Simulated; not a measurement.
Ti:

```
Ti
1.0
     0.00000    2.03000    2.03000
     2.03000    0.00000    2.03000
     2.03000    2.03000    0.00000
Ti
1
Direct
  0.00000 0.00000 0.00000
```

This isn't the form of Ti at room conditions, which is hcp.

```yaml
Program: an electronic-structure code
Task: relaxation of cell and atoms
Functional: RPBE
Dispersion: D3(BJ)
Potentials_or_basis: built-in PAW
Cutoff: "420 eV (not typed: the program's choice for these potentials)"
k_mesh: 11 × 11 × 11
Occupations: fermi-dirac, width 0.05 eV
Spin: no spin polarisation
```

At the start: volume 16.73 Å³/atom.

Problem. How do energy, volume and symmetry change on relaxing?

Solution. It ends after 8 steps and the volume is 12.87 Å³/atom (-23.1 %); space group Fm-3m (No. 225, to 0.05 Å).

Step by step:
```tsv
step	energy change (eV)	largest force (eV/Å)	volume (Å³)
1	0.0000	0.0000	16.73
2	-0.3665	0.0000	14.40
3	-0.4451	0.0000	12.40
4	-0.4539	0.0000	12.89
5	-0.4539	0.0000	12.86
6	-0.4518	0.0000	12.86
7	-0.4518	0.0000	12.87
8	-0.4518	0.0000	12.87
```

Final structure:
```xyz
1
Lattice="0.0000 1.8599 1.8599 1.8599 0.0000 1.8599 1.8599 1.8599 0.0000" Properties=species:S:1:pos:R:3 pbc="T T T"
Ti    0.0000    0.0000    0.0000
```

Caveat: the volume moved by over 15 %; the plane-wave basis is chosen anew once the cell has moved, so the energies of steps on either side of that aren't comparable; the volume moved by -23 % from the deposited cell, more than functionals usually miss; pairwise dispersion overbinds metals, which lowers pressure and volume; the PAW data sets come from PBE, with cores solved anew for the run's functional, which leaves a small shift of forces and pressure.

The RPBE+D3(BJ) cell relaxation behind this took 3.7 s of wall time on 2 threads of Arm Neoverse V1, with a peak memory of 0.27 GiB. Launch command: `dft run input.yaml --threads 2 --pin off --max-ram 5632MiB --backend cpu --events-out ev --progress --plain --runs-dir out`. The host was shared with other jobs. The program was a development build.
